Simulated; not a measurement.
GdZn (CsCl-type start) from one functional to the next

**The experiment to reproduce.**

From “The influence of Ga doping on magnetic properties, magnetocaloric effect, and electronic structure of pseudo-binary GdZn1-xGax (x = 0-0.1)”, 2024, arxiv:2410.22504, for a powder of GdZn at 300 K: lattice constant a 3.6045 ± 0.0003 Å.

The comparison with the calculation stands at the end.

The compound was started in one structure type and brought to zero pressure at each level (plane-wave PAW code unnamed, Gaussian smearing of 0.05 eV, scalar-relativistic unless SOC, spin–orbit coupling, is named).

The cell at PBE (neighbours within 15 % of each site's shortest distance, so a longer bond may be listed from one end only): The structure is cubic, space group Pm-3m (No. 221). Conventional cell: a = 3.606 Å, b = 3.606 Å, c = 3.606 Å, α = 90.00°, β = 90.00°, γ = 90.00°. Around Gd (site symmetry m-3m) lie 8 Zn at 3.12 Å. Around Zn (site symmetry m-3m) lie 8 Gd at 3.12 Å.

| level | cutoff (eV) | k-mesh | final group | a (Å) | V (Å³/atom) | gap (eV) | B0 (GPa) | E_f (eV/atom) | largest moment (μB) | moments |
| --- | --- | --- | --- | --- | --- | --- | --- | --- | --- | --- |
| PBE | 420 | 10×10×10 | Pm-3m | 3.606 | 23.45 | metal | 55 | -0.36 | 7.16 | parallel |

Problem. Estimate the row for r²SCAN (500 eV, 10×10×10 mesh).

Solution. final group Pm-3m, a (Å) 3.584, V (Å³/atom) 23.01, gap (eV) metal, B0 (GPa) 62, E_f (eV/atom) -0.35, largest moment (μB) 7.30, moments parallel.

Volumes against PBE: r²SCAN −1.9 %. The functionals agree on the formation energy within the error of about 0.01 to 0.02 eV/atom.

Measured a = 3.6045 Å (300 K; powder; “The influence of Ga doping on magnetic properties, magnetocaloric effect, and electronic structure of pseudo-binary GdZn1-xGax (x = 0-0.1)”, 2024, arxiv:2410.22504); the levels miss it by 0.0 % (PBE), −0.6 % (r²SCAN). PBE comes closest. The calculated cells are static, while the measured one holds zero-point and thermal expansion, usually some tenths of a per cent in a lattice constant.

The magnetic order is the one that the runs kept or chose among a few; it needn't be the lowest. Without a U the 4f levels of Gd lie too near the Fermi level. Spin–orbit coupling is left out, which matters for the heaviest elements here. The PAW datasets are PBE ones. E_f is the formation energy from the elements run alike, at 0 K, without zero-point energy; it is good to about 0.01 eV/atom as a calculation, less where an element has an open f shell.

All runs used the PAW datasets of the set soft_2.

Time and hardware: 14 of the runs behind this (inputs of 2 atoms) took 5.3 to 34 s of wall time each (median 13 s), on 2 threads of Arm Neoverse V2. For example: PBE single point (7 runs), 5.3 to 7.3 s each; r2SCAN single point (5 runs), 18 to 23 s each. Launch command: `dft run input.yaml --threads 2 --pin off --max-ram 2662MiB --backend cpu --events-out ev --progress --plain --runs-dir out`. Each time covers all that its run computed. The hosts were shared, and the program was a development build.
